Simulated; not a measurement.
# NbN under strains and displacements

The calculation used DFT PBEsol, scalar-relativistic, plane waves, PAW.

Cutoff 420 eV; k points 18×18×8 on the computed 4-atom cell (Γ-centred); Gaussian smearing, width 0.10 eV; no spin polarisation.

Reference cell:

```
Nb N
1.0
     2.96700    0.00000    0.00000
    -1.48350    2.56950    0.00000
     0.00000    0.00000    5.53800
Nb N
2 2
Direct
  0.33333 0.66667 0.25000
  0.66667 0.33333 0.75000
  0.00000 0.00000 0.00000
  0.00000 0.00000 0.50000
```

Each variant moves atoms of this cell by the vectors given, if any (Å), and then applies a symmetric strain (tensor components, Cartesian axes). The reference cell isn't relaxed at this level. Energies are per atom at zero smearing, counted from the lowest variant. Pressure is positive in compression.

1. strain (xx yy zz yz xz xy, %) 0.20 0.20 3.20 0.00 0.00 0.00
2. strain (xx yy zz yz xz xy, %) -1.16 -1.16 4.84 0.00 0.00 0.00
3. strain (xx yy zz yz xz xy, %) 2.22 2.22 -6.78 0.00 0.00 0.00

```tsv
variant	ΔE (meV/atom)	P (GPa)	largest force (eV/Å)	gap on mesh (eV)	space group
1	0.0	-14.32	0.00	0	P6_3/mmc
2	18.8	-10.72	0.00	0	P6_3/mmc
3	?	?	?	?	?
```

**Question.** Give the withheld rows.

**Answer.**
```json
{"variant": "3", "ΔE (meV/atom)": "48.8", "P (GPa)": "6.19", "largest force (eV/Å)": "0.00", "gap on mesh (eV)": "0", "space group": "P6_3/mmc"}
```

This form isn't the usual stable structure of the compound.

Timing: 3 timed runs behind this (PBEsol single point; inputs of 4 atoms) took 4.7 to 5.9 s of wall time each, on one thread (processor not recorded). Launch command: `dft run input.yaml --threads 1 --pin off --max-ram 1331MiB --backend cpu --events-out ev --progress --plain --runs-dir out`. The program was a development build.
